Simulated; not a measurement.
## Point defect: Sr on a Sn site in SnS2

All numbers below come from an electronic-structure code, DFT PBE, scalar-relativistic, plane waves, PAW. Settings: 420 eV cutoff, 2×2×2 k-mesh, shifted by half a step, Gaussian smearing of 0.01 eV, collinear spin in charge -1 alone.

Host crystal, relaxed:

```yaml
crystal:
  lattice:
    - [3.70312, 0.00000, 0.00000]
    - [-1.85156, 3.20700, 0.00000]
    - [0.00000, 0.00000, 6.82768]
  atoms:
    - { symbol: Sn, position: [0.00000, 0.00000, 0.00000] }
    - { symbol: S, position: [0.33333, 0.66667, 0.21645] }
    - { symbol: S, position: [0.66667, 0.33333, 0.78355] }
```

Supercell of 48 atoms, rows in host cell vectors: 3 2 1; -1 2 -1; -3 -2 1. Atoms relax at the host's cell, keeping the symmetry that the supercell leaves at the site. The cell is small, so energies carry finite-size errors of tenths of an eV. The host's Kohn–Sham gap is 1.53 eV. Atoms are taken from and returned to the elements' standard states. Charged cells are corrected for image charges with the computed static dielectric tensor (mean 12.3) and aligned with the host's potential at far atoms (alignment terms reach 0.05 eV; the program doubts the alignment in some charges, where it is up to 0.05 eV). No band-filling term is added, and the Fermi level counts from the host's valence band top.

Defect: Sr on a Sn site set at (0.000, 0.000, 0.000) of the host cell. Before relaxation its nearest neighbours are 6 S at 2.60 Å.

| charge | E_f at the valence band top (eV) | over the neutral state (eV) | moment (μB) | largest move (Å) | atoms near the site |
| --- | --- | --- | --- | --- | --- |
| 0 | 0.26 | 0.00 | 0.00 | 0.32 | 6 S at 2.90 Å |
| -1 | 0.50 | 0.24 | 0.50 | 0.31 | 4 S at 2.88 Å, 2 S at 2.89 Å |
| -2 | 1.23 | 0.97 | 0.00 | 0.31 | 6 S at 2.89 Å |

Among the charges computed the stable one is 0 at the valence band top, changing to -1 at 0.24 eV, changing to -2 at 0.73 eV. In charge 0, -1 the cell has partly filled bands: a level of the defect may be part filled, the carrier may sit in the host's bands, or levels may cross between the k points, so transitions that involve it are doubtful. Fractional moments come from partly filled bands of the small cell.

Time and hardware: 7 of the runs behind this took 2.9 s to 6.4 min of wall time each (median 53 s), on 1 to 10 threads of Arm Neoverse V1 or Intel Xeon Platinum 8259CL (Skylake/Cascade Lake), where recorded. Among them: PBE single point, 53 s on 4 threads; PBE relaxation (3 runs), 3.5 to 6.4 min each on 4 threads. Launch command of the longest: `dft run input.yaml --threads 4 --pin off --max-ram 6144MiB --backend cpu --events-out ev --progress --plain --runs-dir out`. The times give a sense of scale, and aren't a controlled comparison. Some machines were shared, so the times are rough. The program was a development build.
